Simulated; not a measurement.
# TiOs: strain energy, fitted

TiOs, Pm-3m, a = 3.062 Å. The structure is a COD entry; whether it is the stable form wasn't checked. The program: PBEsol, PAW, 420 eV, Γ-centred 18×18×18 mesh on 2 atoms, Gaussian smearing 0.10 eV; no spin polarisation. Series: strain along c alone, the other axes held, atoms fixed by symmetry; x is the strain in per cent. y is the free energy over the unstrained cell, V0 = 14.355 Å³/atom.

| x (%) | y (meV/atom) |
| --- | --- |
| -3.0 | ? |
| -2.0 | 9.04 |
| -1.0 | 2.17 |
| 0.0 | 0.00 |
| 1.0 | 2.22 |
| 2.0 | 8.53 |
| 3.0 | 18.64 |

Q: Fit y = c2 x² + c3 x³ to the other rows, turn c2 into a modulus, and predict the missing energy.

A: Least squares on the rows shown. y = 2.1877 x² − 0.037667 x³. In eV per unit strain² c2 is 21.88; this is C33 with relaxed ions (E = ½ C33 V0 ε²): 2 × 21.88 × 160.2 / (14.355) = 488 GPa. The unstrained cell keeps some stress along the strain, worth a slope of 0.08 meV/atom per %, which the form leaves out. At x = -3.0 the fit asked for gives 20.71 meV/atom. The run gave 20.97 meV/atom, so the fit is 0.26 meV/atom too low, 1.2 % of the span of the series, against an rms of 0.06 meV/atom on the fitted rows. The row lies outside the fitted range. With a term in x⁴ added, a fit to the same known rows predicts 20.34 meV/atom, further off still.

Spin–orbit coupling is left out, which can shift energies with elements as heavy as these.

Run times: 7 of the runs behind this (PBEsol single point; inputs of 2 atoms) took 7.3 to 19 s of wall time each (median 13 s), on one thread of AMD EPYC 7R43 (Zen 3). Launch command: `dft run input.yaml --threads 1 --pin off --max-ram 2560MiB --backend cpu --events-out ev --progress --plain --runs-dir out`. The hosts were shared, so the times are rough. The program was a development build.
